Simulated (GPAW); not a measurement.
# MnAu (P4/mmm) in GPAW: reference runs

How does MnAu come out in PBEsol? The cell is run as given and disturbed.

Program: GPAW 26.7.0. These are calculated values, not measurements. Logs are shortened: lines on timing, memory, paths and dates and some standing lists are left out, and cuts for length are marked. The log counts tension as positive stress, the text compression.

## 1. The crystal as given

It takes space group P4/mmm (No. 123, tetragonal). The conventional cell has a = 3.189 Å, b = 3.189 Å, c = 3.310 Å, α = 90.00°, β = 90.00°, γ = 90.00°. Around Au (site symmetry 4/mmm) lie 8 Mn at 2.80 Å and 4 Au at 3.19 Å. Mn (site symmetry 4/mmm) has 8 Au at 2.80 Å and 4 Mn at 3.19 Å as nearest neighbours.

The cell comes from a database or a generator and needn't be the stable form of this composition.

## 2. Single point, PBEsol, collinear spin, ferromagnetic start

The input, run.py:

```python
from ase import Atoms
from ase.dft.bandgap import bandgap
from ase.io import write
from ase.units import GPa
from gpaw import GPAW, PW, setup_paths

setup_paths.insert(0, '.')

atoms = Atoms(['Au', 'Mn'],
              cell=[[3.188725, 0.0, 0.0],
                    [0.0, 3.188725, 0.0],
                    [0.0, 0.0, 3.309863]],
              scaled_positions=[[0.0, 0.0, 0.0],
                                [0.5, 0.5, 0.5]],
              pbc=True)
atoms.set_initial_magnetic_moments([0.0, 4.0])

calc = GPAW(mode=PW(600),
            xc='PBEsol',
            kpts={'size': (8, 8, 8), 'gamma': True},
            occupations={'name': 'fermi-dirac', 'width': 0.05},
            nbands=26,
            convergence={'density': 1e-05, 'energy': 1e-05},
            maxiter=150,
            txt='gpaw.txt')
atoms.calc = calc
energy = atoms.get_potential_energy()
forces = atoms.get_forces()
stress = atoms.get_stress()
calc.write('gs.gpw')
write('result.traj', atoms)
print(f'Energy: {energy:.6f} eV')
print('Forces (eV/A):')
print(forces.round(4))
print('Stress (GPa):', (stress / GPa).round(3))
print('Moments:', calc.get_magnetic_moments().round(3))
print('Fermi level:', round(calc.get_fermi_level(), 4), 'eV')
print(f'Gap: {bandgap(calc)[0]:.4f} eV, direct: {bandgap(calc, direct=True)[0]:.4f} eV')
```

Potentials or basis: PAW data sets generated in the run's folder for this functional, pw.

Command:

```sh
$ gpaw-setup -f PBEsol Au Mn
$ OMP_NUM_THREADS=1 python run.py
```

gpaw.txt:

```text
__  _  _
 | _ |_)|_||  |
 |__||  | ||/\| - 26.7.0

Input parameters:
  mode=PW(ecut=600.0),
  convergence={'density': 1e-05, 'energy': 1e-05},
  kpts=MonkhorstPack(size=(8, 8, 8), gamma=True),
  maxiter=150,
  nbands=26,
  occupations=Occupations(name='fermi-dirac', width=0.05),
  xc=XC(name='PBEsol')

Diagonalizing LCAO Hamiltonian
Converting LCAO to pw mode
   .-------.
  /|       |
 * |       |
 | |  Mn   |
 | .-------.
 |/       /
 Au------*

Atoms  # Å, Bohr magnetons
|   | symbol |        x |        y |        z |    initial magnetic moments |
|---|--------|----------|----------|----------|-----------------------------|
| 0 |     Au | 0.000000 | 0.000000 | 0.000000 | ( 0.0000,  0.0000,  0.0000) |
| 1 |     Mn | 1.594362 | 1.594362 | 1.654931 | ( 0.0000,  0.0000,  4.0000) |

Unit cell  # Å
| periodic |        x |        y |        z |  lengths |    angles |
|----------|----------|----------|----------|----------|-----------|
|      yes | 3.188725 | 0.000000 | 0.000000 | 3.188725 | 90.000000 |
|      yes | 0.000000 | 3.188725 | 0.000000 | 3.188725 | 90.000000 |
|      yes | 0.000000 | 0.000000 | 3.309863 | 3.309863 | 90.000000 |

Number of symmetries: 16
Symmetry operations  # r_c * U_cc + t_c -> r_c
|    | kind |            matrix            |
|----|------|------------------------------|
|  0 |  E   |  1, 0, 0,  0, 1, 0,  0, 0, 1 |
|  1 |  σ   |  1, 0, 0,  0, 1, 0,  0, 0,-1 |
|  2 |  σ   |  1, 0, 0,  0,-1, 0,  0, 0, 1 |
|  3 |  C2  |  1, 0, 0,  0,-1, 0,  0, 0,-1 |
|  4 |  σ   |  0, 1, 0,  1, 0, 0,  0, 0, 1 |
|  5 |  C2  |  0, 1, 0,  1, 0, 0,  0, 0,-1 |
|  6 |  C4  |  0, 1, 0, -1, 0, 0,  0, 0, 1 |
|  7 |  S4  |  0, 1, 0, -1, 0, 0,  0, 0,-1 |
|  8 |  C4  |  0,-1, 0,  1, 0, 0,  0, 0, 1 |
|  9 |  S4  |  0,-1, 0,  1, 0, 0,  0, 0,-1 |
| 10 |  σ   |  0,-1, 0, -1, 0, 0,  0, 0, 1 |
| 11 |  C2  |  0,-1, 0, -1, 0, 0,  0, 0,-1 |
| 12 |  σ   | -1, 0, 0,  0, 1, 0,  0, 0, 1 |
| 13 |  C2  | -1, 0, 0,  0, 1, 0,  0, 0,-1 |
| 14 |  C2  | -1, 0, 0,  0,-1, 0,  0, 0, 1 |
| 15 |  i   | -1, 0, 0,  0,-1, 0,  0, 0,-1 |

BZ-sampling:
  Number of BZ points: 512
  Number of IBZ points: 75

  Monkhorst-Pack size: [8, 8, 8]
  Monkhorst-Pack shift: [0.0625, 0.0625, 0.0625]

K-points  # in reciprocal-cell coordinates
|     |                                coordinates |     weight |
|-----|--------------------------------------------|------------|
|   0 | (  0.00000000,   0.00000000,   0.00000000) | 0.00195312 |
|   1 | (  0.00000000,   0.00000000,   0.12500000) | 0.00390625 |
|   2 | (  0.00000000,   0.00000000,   0.25000000) | 0.00390625 |
|   3 | (  0.00000000,   0.00000000,   0.37500000) | 0.00390625 |
|   4 | (  0.00000000,   0.00000000,   0.50000000) | 0.00195312 |
|   5 | (  0.12500000,   0.00000000,   0.00000000) | 0.00781250 |
|   6 | (  0.12500000,   0.00000000,   0.12500000) | 0.01562500 |
|   7 | (  0.12500000,   0.00000000,   0.25000000) | 0.01562500 |
|   8 | (  0.12500000,   0.00000000,   0.37500000) | 0.01562500 |
|   9 | (  0.12500000,   0.00000000,   0.50000000) | 0.00781250 |
| ... |                                            |            |
|  74 | (  0.50000000,   0.50000000,   0.50000000) | 0.00195312 |

Plane wave coefficients: 1144
Cutoff: 600.0 eV

Spin-components: 2 (collinear spins)
Bands:           26
Projectors:      12
Spin-degeneracy: 1
Datatype:        complex128

Parallelization:
  kpt:    1
  domain: 1
  band:   1

Density:
  Valence electrons: 26.0
  Components: 2
  Grid points: [20 20 20]
  Charge: 0.0  # |e|

Potential:
  Grid points: [20 20 20]

species:
  Au:
    name:    Gold
    Z:       79.0
    valence: 11
    core:    68
    charge:  0.0  # [|e|]
    compensation charges:
      type: gauss
      rc: 0.42  # [Å]
      lmax: 2
    cutoffs:
      filter: 2.33  # [Å]
      core: 2.81  # [Å]
    projectors
    | kind |    occ | energy [eV] | rcut [Å] |
    |------|--------|-------------|----------|
    |   6s |  1.000 |      -5.766 |    1.323 |
    |   6p |  0.000 |      -0.708 |    1.323 |
    |   5d | 10.000 |      -6.915 |    1.323 |
    |    s |        |      21.446 |    1.323 |
    |    p |        |      26.504 |    1.323 |
    |    d |        |      20.296 |    1.323 |

    Using partial waves for Au as LCAO basis

  Mn:
    name:    Manganese
    Z:       25.0
    valence: 15
    core:    10
    charge:  0.0  # [|e|]
    compensation charges:
      type: gauss
      rc: 0.38  # [Å]
      lmax: 2
    cutoffs:
      filter: 2.14  # [Å]
      core: 0.86  # [Å]
    projectors
    | kind |    occ | energy [eV] | rcut [Å] |
    |------|--------|-------------|----------|
    |   3s |  2.000 |     -85.624 |    1.275 |
    |   4s |  2.000 |      -5.124 |    1.275 |
    |   3p |  6.000 |     -54.486 |    1.281 |
    |   4p |  0.000 |      -1.348 |    1.281 |
    |   3d |  5.000 |      -6.794 |    1.138 |
    |    d |        |      20.417 |    1.138 |

    Using partial waves for Mn as LCAO basis

Reference energy: -547938.968401  # eV

eigensolver:
[... 26 lines left out ...]
convergence criteria:
- Maximum integral of absolute [dens]ity change: 1e-05 electrons / valence electron
- Maximum [total energy] change in last 3 cyles: 1e-05 eV / valence electron
- Maximum integral of absolute [eigenst]ate change: 4e-08 eV^2 / valence electron
maximum number of iterations: 150

SCF iterations
|iter     | |      energy | eigst |  dens |  magmom |
|---------|-|-------------|-------|-------|---------|
|iter:   1| |  -15.716611 | -0.08 |       |  +4.0036|
|iter:   2| |  -14.730249 | -2.40 | -0.88 |  +3.9915|
|iter:   3| |  -14.078165 | -2.38 | -1.08 |  +3.9818|
|iter:   4| |  -13.961753 | -2.54 | -1.35 |  +3.9923|
|iter:   5| |  -13.964899 | -3.84 | -1.73 |  +4.0129|
|iter:   6| |  -13.971178 | -3.42 | -1.88 |  +4.0643|
|iter:   7| |  -13.971268 | -5.28 | -2.70 |  +4.0719|
|iter:   8| |  -13.971314c| -5.74 | -2.97 |  +4.0806|
|iter:   9| |  -13.971309c| -7.23 | -3.53 |  +4.0822|
|iter:  10| |  -13.971307c| -7.55c| -3.89 |  +4.0834|
|iter:  11| |  -13.971307c| -8.15c| -4.76 |  +4.0834|
|iter:  12| |  -13.971307c| -8.46c| -5.08c|  +4.0834|

Converged in 12 steps
Energy contributions relative to reference atoms: (reference = -547938.968401)

Energy contributions:
  Kinetic:         -12.065729
  Coulomb:          10.662331
  Zero:              0.323765
  External:          0.000000
  Xc:              -12.886587
  Entropy:          -0.010175
  Spinorbit:         0.000000
  ----------------------------
  Free energy:     -13.976394
  Extrapolated:    -13.971307

dipole moment: (-11.094617, -11.094617, -11.516096)  # |e|*Ang

Total magnetic moment: (0.000000, 0.000000, 4.083442)

Local magnetic moments
|        x |        y |        z |
|----------|----------|----------|
| 0.000000 | 0.000000 | 0.063372 |  # Au   0
| 0.000000 | 0.000000 | 3.792147 |  # Mn   1

Fermi level: 8.429
Eigenvalues  # (at kpt = [0.000, 0.000, 0.000])
| band index |      eig [eV] | occ [0-1] |      eig [eV] | occ [0-1] |
|------------|---------------|-----------|---------------|-----------|
|          0 |       -72.647 |     1.000 |       -68.450 |     1.000 |
|        ... |               |           |               |           |
|          5 |         2.249 |     1.000 |         2.564 |     1.000 |
|          6 |         2.250 |     1.000 |         2.598 |     1.000 |
|          7 |         4.079 |     1.000 |         4.460 |     1.000 |
|          8 |         4.079 |     1.000 |         4.460 |     1.000 |
|          9 |         4.261 |     1.000 |         4.606 |     1.000 |
|         10 |         5.969 |     1.000 |         9.182 |     0.000 |
|         11 |         6.136 |     1.000 |         9.344 |     0.000 |
|         12 |         6.916 |     1.000 |        10.295 |     0.000 |
|         13 |         6.956 |     1.000 |        10.295 |     0.000 |
|         14 |         6.956 |     1.000 |        10.301 |     0.000 |
|         15 |        13.804 |     0.000 |        14.312 |     0.000 |
|         16 |        14.912 |     0.000 |        15.422 |     0.000 |
|         17 |        14.912 |     0.000 |        15.422 |     0.000 |
|         18 |        19.459 |     0.000 |        20.626 |     0.000 |
|         19 |        21.425 |     0.000 |        22.546 |     0.000 |
|        ... |               |           |               |           |
|         25 |        32.413 |     0.000 |        32.842 |     0.000 |

No gap
No difference between direct/indirect transitions

Forces  # eV/Ang
|       x |       y |       z |
|---------|---------|---------|
| 0.00000 | 0.00000 | 0.00000 |  # Au   0
| 0.00000 | 0.00000 | 0.00000 |  # Mn   1

Stress tensor  # eV/Ang^3
|        x |        y |        z |
|----------|----------|----------|
| 0.042258 | 0.000000 | 0.000000 |
| 0.000000 | 0.042258 | 0.000000 |
| 0.000000 | 0.000000 | 0.046818 |

# Writing to gs.gpw (mode='')
```

stdout:

```text
Energy: -13.971307 eV
Forces (eV/A):
[[0. 0. 0.]
 [0. 0. 0.]]
Stress (GPa): [6.77  6.77  7.501 0.    0.    0.   ]
Moments: [0.063 3.792]
Fermi level: 8.4287 eV
Gap: 0.0000 eV, direct: 0.0000 eV
```

Wall time 2.2 min (1 thread of AMD EPYC, shared host); peak memory 0.23 GiB.

What came out:

```yaml
Free_energy: -13.9764 eV
Pressure: -7.0 GPa
Band_gap_on_the_k_mesh: none (metal or under the smearing width)
Net_moment: 4.08 μB per cell
Site_moments: Au +0.06; Mn +3.79 μB
```

Stress tensor (GPa, compression positive):
```
-6.77  0.00  0.00
 0.00 -6.77  0.00
 0.00  0.00 -7.50
```

Caveat: with these Cu and Au data sets, volumes or pressures lay over 1.5 % or 2 GPa off other programs in two to four cells of ten.

## 3. Single point, PBEsol, collinear spin, ferromagnetic start (atoms moved at random, drawn with an rms of 0.05 Å)

run.py, as its differences from that of step 2:

```diff
@@ -12,4 +12,4 @@
                     [0.0, 0.0, 3.309863]],
-              scaled_positions=[[0.0, 0.0, 0.0],
-                                [0.5, 0.5, 0.5]],
+              scaled_positions=[[-0.018408, -0.006436, 0.010024],
+                                [0.498924, 0.501591, 0.503432]],
               pbc=True)
```

Potentials or basis: PAW data sets generated in the run's folder for this functional, pw.

Command:

```sh
$ gpaw-setup -f PBEsol Au Mn
$ OMP_NUM_THREADS=1 python run.py
```

gpaw.txt:

```text
__  _  _
 | _ |_)|_||  |
 |__||  | ||/\| - 26.7.0

Input parameters:
  mode=PW(ecut=600.0),
  convergence={'density': 1e-05, 'energy': 1e-05},
  kpts=MonkhorstPack(size=(8, 8, 8), gamma=True),
  maxiter=150,
  nbands=26,
  occupations=Occupations(name='fermi-dirac', width=0.05),
  xc=XC(name='PBEsol')

Diagonalizing LCAO Hamiltonian
Converting LCAO to pw mode
   .-------.
  /|       |
 * |       |
 | |  Mn   |
 | .-------Au
 |/       /
 *-------*

Atoms  # Å, Bohr magnetons
|   | symbol |         x |         y |        z |    initial magnetic moments |
|---|--------|-----------|-----------|----------|-----------------------------|
| 0 |     Au | -0.058698 | -0.020523 | 0.033178 | ( 0.0000,  0.0000,  0.0000) |
| 1 |     Mn |  1.590931 |  1.599436 | 1.666291 | ( 0.0000,  0.0000,  4.0000) |

Unit cell  # Å
| periodic |        x |        y |        z |  lengths |    angles |
|----------|----------|----------|----------|----------|-----------|
|      yes | 3.188725 | 0.000000 | 0.000000 | 3.188725 | 90.000000 |
|      yes | 0.000000 | 3.188725 | 0.000000 | 3.188725 | 90.000000 |
|      yes | 0.000000 | 0.000000 | 3.309863 | 3.309863 | 90.000000 |

Number of symmetries: 1
Symmetry operations  # r_c * U_cc + t_c -> r_c
|   | kind |            matrix            |
|---|------|------------------------------|
| 0 |  E   |  1, 0, 0,  0, 1, 0,  0, 0, 1 |

BZ-sampling:
  Number of BZ points: 512
  Number of IBZ points: 260

  Monkhorst-Pack size: [8, 8, 8]
  Monkhorst-Pack shift: [0.0625, 0.0625, 0.0625]

K-points  # in reciprocal-cell coordinates
|     |                                coordinates |     weight |
|-----|--------------------------------------------|------------|
|   0 | (  0.00000000,   0.00000000,   0.00000000) | 0.00195312 |
|   1 | (  0.00000000,   0.00000000,   0.12500000) | 0.00390625 |
|   2 | (  0.00000000,   0.00000000,   0.25000000) | 0.00390625 |
|   3 | (  0.00000000,   0.00000000,   0.37500000) | 0.00390625 |
|   4 | (  0.00000000,   0.00000000,   0.50000000) | 0.00195312 |
|   5 | (  0.00000000,   0.12500000,  -0.37500000) | 0.00390625 |
|   6 | (  0.00000000,   0.12500000,  -0.25000000) | 0.00390625 |
|   7 | (  0.00000000,   0.12500000,  -0.12500000) | 0.00390625 |
|   8 | (  0.00000000,   0.12500000,   0.00000000) | 0.00390625 |
|   9 | (  0.00000000,   0.12500000,   0.12500000) | 0.00390625 |
| ... |                                            |            |
| 259 | (  0.50000000,   0.50000000,   0.50000000) | 0.00195312 |

Plane wave coefficients: 1144
Cutoff: 600.0 eV

Spin-components: 2 (collinear spins)
Bands:           26
Projectors:      12
Spin-degeneracy: 1
Datatype:        complex128

Parallelization:
  kpt:    1
  domain: 1
  band:   1

Density:
  Valence electrons: 26.0
  Components: 2
  Grid points: [20 20 20]
  Charge: 0.0  # |e|

Potential:
  Grid points: [20 20 20]

species:
  Au:
    name:    Gold
    Z:       79.0
    valence: 11
    core:    68
    charge:  0.0  # [|e|]
    compensation charges:
      type: gauss
      rc: 0.42  # [Å]
      lmax: 2
    cutoffs:
      filter: 2.33  # [Å]
      core: 2.81  # [Å]
    projectors
    | kind |    occ | energy [eV] | rcut [Å] |
    |------|--------|-------------|----------|
    |   6s |  1.000 |      -5.766 |    1.323 |
    |   6p |  0.000 |      -0.708 |    1.323 |
    |   5d | 10.000 |      -6.915 |    1.323 |
    |    s |        |      21.446 |    1.323 |
    |    p |        |      26.504 |    1.323 |
    |    d |        |      20.296 |    1.323 |

    Using partial waves for Au as LCAO basis

  Mn:
    name:    Manganese
    Z:       25.0
    valence: 15
    core:    10
    charge:  0.0  # [|e|]
    compensation charges:
      type: gauss
      rc: 0.38  # [Å]
      lmax: 2
    cutoffs:
      filter: 2.14  # [Å]
      core: 0.86  # [Å]
    projectors
    | kind |    occ | energy [eV] | rcut [Å] |
    |------|--------|-------------|----------|
    |   3s |  2.000 |     -85.624 |    1.275 |
    |   4s |  2.000 |      -5.124 |    1.275 |
    |   3p |  6.000 |     -54.486 |    1.281 |
    |   4p |  0.000 |      -1.348 |    1.281 |
    |   3d |  5.000 |      -6.794 |    1.138 |
    |    d |        |      20.417 |    1.138 |

    Using partial waves for Mn as LCAO basis

Reference energy: -547938.968401  # eV

eigensolver:
[... 26 lines left out ...]
convergence criteria:
- Maximum integral of absolute [dens]ity change: 1e-05 electrons / valence electron
- Maximum [total energy] change in last 3 cyles: 1e-05 eV / valence electron
- Maximum integral of absolute [eigenst]ate change: 4e-08 eV^2 / valence electron
maximum number of iterations: 150

SCF iterations
|iter     | |      energy | eigst |  dens |  magmom |
|---------|-|-------------|-------|-------|---------|
|iter:   1| |  -15.713501 | -0.08 |       |  +4.0036|
|iter:   2| |  -14.723136 | -2.39 | -0.88 |  +3.9914|
|iter:   3| |  -14.071503 | -2.38 | -1.08 |  +3.9820|
|iter:   4| |  -13.954436 | -2.53 | -1.34 |  +3.9933|
|iter:   5| |  -13.957476 | -3.82 | -1.73 |  +4.0138|
|iter:   6| |  -13.963726 | -3.41 | -1.88 |  +4.0652|
|iter:   7| |  -13.963795 | -5.25 | -2.69 |  +4.0727|
|iter:   8| |  -13.963840c| -5.80 | -2.98 |  +4.0807|
|iter:   9| |  -13.963836c| -7.16 | -3.50 |  +4.0826|
|iter:  10| |  -13.963834c| -7.63c| -3.91 |  +4.0837|
|iter:  11| |  -13.963834c| -7.81c| -4.65 |  +4.0838|
|iter:  12| |  -13.963834c| -8.48c| -5.11c|  +4.0838|

Converged in 12 steps
Energy contributions relative to reference atoms: (reference = -547938.968401)

Energy contributions:
  Kinetic:         -11.904319
  Coulomb:          10.525847
  Zero:              0.323813
  External:          0.000000
  Xc:              -12.904140
  Entropy:          -0.010071
  Spinorbit:         0.000000
  ----------------------------
  Free energy:     -13.968869
  Extrapolated:    -13.963834

dipole moment: (10.380804, 10.852561, -11.089009)  # |e|*Ang

Total magnetic moment: (0.000000, 0.000000, 4.083790)

Local magnetic moments
|        x |        y |        z |
|----------|----------|----------|
| 0.000000 | 0.000000 | 0.064448 |  # Au   0
| 0.000000 | 0.000000 | 3.791308 |  # Mn   1

Fermi level: 8.429
Eigenvalues  # (at kpt = [0.000, 0.000, 0.000])
| band index |      eig [eV] | occ [0-1] |      eig [eV] | occ [0-1] |
|------------|---------------|-----------|---------------|-----------|
|          0 |       -72.644 |     1.000 |       -68.448 |     1.000 |
|        ... |               |           |               |           |
|          5 |         2.243 |     1.000 |         2.562 |     1.000 |
|          6 |         2.250 |     1.000 |         2.594 |     1.000 |
|          7 |         4.069 |     1.000 |         4.452 |     1.000 |
|          8 |         4.082 |     1.000 |         4.461 |     1.000 |
|          9 |         4.261 |     1.000 |         4.605 |     1.000 |
|         10 |         5.964 |     1.000 |         9.173 |     0.000 |
|         11 |         6.137 |     1.000 |         9.341 |     0.000 |
|         12 |         6.911 |     1.000 |        10.291 |     0.000 |
|         13 |         6.949 |     1.000 |        10.296 |     0.000 |
|         14 |         6.965 |     1.000 |        10.301 |     0.000 |
|         15 |        13.809 |     0.000 |        14.318 |     0.000 |
|         16 |        14.917 |     0.000 |        15.429 |     0.000 |
|         17 |        14.932 |     0.000 |        15.448 |     0.000 |
|         18 |        19.451 |     0.000 |        20.616 |     0.000 |
|         19 |        21.415 |     0.000 |        22.534 |     0.000 |
|        ... |               |           |               |           |
|         25 |        32.411 |     0.000 |        32.826 |     0.000 |

No gap
No difference between direct/indirect transitions

Forces  # eV/Ang
|        x |        y |        z |
|----------|----------|----------|
|  0.19716 |  0.09218 | -0.08528 |  # Au   0
| -0.19718 | -0.09219 |  0.08531 |  # Mn   1

Stress tensor  # eV/Ang^3
|         x |         y |        z |
|-----------|-----------|----------|
|  0.041430 | -0.000644 | 0.000602 |
| -0.000644 |  0.040925 | 0.000282 |
|  0.000602 |  0.000282 | 0.045425 |

# Writing to gs.gpw (mode='')
```

Run time: 7.1 min. Hardware: 1 thread of AMD EPYC, shared host; peak memory 0.46 GiB.

Results:

```
Free energy            : -13.9689 eV
Pressure               : -6.8 GPa
Largest force          : 0.234 eV/Å
Band gap on the k mesh : none (metal or under the smearing width)
Net moment             : 4.08 μB per cell
Site moments           : Au +0.06; Mn +3.79 μB
```

Forces in eV/Å, atoms in the order of the input:
```
Au   0.197  0.092 -0.085
Mn  -0.197 -0.092  0.085
```

Caveat: with these Cu and Au data sets, volumes or pressures lay over 1.5 % or 2 GPa off other programs in two to four cells of ten. Spin-orbit coupling is left out, which matters for the levels of Au.
